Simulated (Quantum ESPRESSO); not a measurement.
DyN under changes of volume

One of the cells (14.751 Å³/atom); the others are scaled copies at fixed shape and fractional positions:

```xyz
2
Lattice="0.0000 2.4525 2.4525 2.4525 0.0000 2.4525 2.4525 2.4525 0.0000" Properties=species:S:1:pos:R:3 pbc="T T T"
Dy    0.0000    0.0000    0.0000
N     2.4525    2.4525    2.4525
```

- Program: Quantum ESPRESSO 7.5
- Functional: PBEsol
- Potentials or basis: SSSP 1.3 efficiency PBE
- Cutoff: 816 eV
- Density cutoff: 6531 eV
- k mesh: 9 × 9 × 9
- Occupations: fermi-dirac, width 0.05 eV
- Spin: collinear spin, ferromagnetic start
- Starting moments: [5.0, 0.0] μB

```tsv
volume (Å³/atom)	energy over the lowest point (meV/atom)	pressure (GPa)
13.866	0.00	-0.9
14.161	5.29	-4.2
14.456	?	?
14.751	32.25	-9.7
15.046	52.76	-12.0
15.341	77.29	-14.0
15.636	105.34	-15.8
```

Task: What does the run at 14.456 Å³/atom give?

Result: Energy over the lowest point 16.24 meV/atom; pressure -7.1 GPa.

Worked out: A Birch-Murnaghan fit of order 3 (a polynomial in V^(-2/3)) to the other rows has its minimum at 13.77 Å³/atom, just outside them, with B0 = V·E''(V) = 168 GPa and B' = 4.5. It gives 16.24 meV/atom at 14.456 Å³/atom, against the run's 16.24, and -dE/dV = -7.4 GPa, against -7.1.

Energies are extrapolated to zero smearing.

Caveats: the potentials were made for another functional, which shifts forces and pressure; the magnetic or orbital state may not be the lowest; without U or exact exchange the f levels are misplaced, which can close gaps and shift moments and volumes.

Run times: 7 timed runs behind this (PBEsol single point; inputs of 2 atoms) took 52 to 73 s of wall time each (median 70 s), on 2 MPI ranks of Arm Neoverse V2. Launch command: `OMP_NUM_THREADS=1 mpirun -n 2 pw.x -nk 2 -in pw.in > pw.out`. The hosts were shared with other jobs, which can slow a run.
